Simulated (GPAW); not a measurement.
**SnSb (Stistaite) in GPAW: convergence with bands over the usual count**

Input of the first run (bands over the usual count 0.72); the others differ in this setting and in those tied to it:

File run.py:

```python
from ase.dft.bandgap import bandgap
from ase.io import read, write
from ase.units import GPa
from gpaw import GPAW, PW

atoms = read('POSCAR')

calc = GPAW(mode=PW(600),
            xc='PBE',
            kpts={'size': (5, 5, 5), 'gamma': True},
            occupations={'name': 'fermi-dirac', 'width': 0.05},
            nbands=18,
            convergence={'density': 1e-05, 'energy': 1e-05},
            maxiter=100,
            txt='gpaw.txt')
atoms.calc = calc
energy = atoms.get_potential_energy()
forces = atoms.get_forces()
stress = atoms.get_stress()
calc.write('gs.gpw')
write('result.traj', atoms)
print(f'Energy: {energy:.6f} eV')
print('Forces (eV/A):')
print(forces.round(4))
print('Stress (GPa):', (stress / GPa).round(3))
print('Fermi level:', round(calc.get_fermi_level(), 4), 'eV')
print(f'Gap: {bandgap(calc)[0]:.4f} eV, direct: {bandgap(calc, direct=True)[0]:.4f} eV')
```

The input POSCAR:

```
SnSb
1.0
    2.1534146819      1.2432745463      3.5737473948
   -2.1534146819      1.2432745463      3.5737473948
    0.0000000000     -2.4865490925      3.5737473948
Sb Sn
1 1
Direct
    0.5000000000      0.5000000000      0.5000000000
    0.0000000000      0.0000000000      0.0000000000
```

Potentials or basis: GPAW PAW data sets (gpaw-data 1.2.1), pw.

The run is started by

```sh
$ OMP_NUM_THREADS=1 python run.py
```

Hardware: 1 thread of Arm Neoverse V1 (shared host).

```tsv
bands over the usual count	energy less the tightest run, at zero smearing (meV/atom)	SCF cycles	CPU time (s)	peak memory (GiB)
0.72	0.00	9	13	0.16
0.8	0.00	9	13	0.16
0.9	0.00	9	14	0.16
1	0.00	9	17	0.16
1.3	0.00	9	21	0.17
1.7	0.00	9	27	0.18
2.5	0.00	10	42	0.19
```

Against the tightest run, the energy stays within 1 meV/atom from 0.72 on. The tightest run that finished is the yardstick and may itself not be fully converged.

Caveat, for the tightest run too: the k mesh is coarse. Spin-orbit coupling is left out, which matters for the levels of Sb.
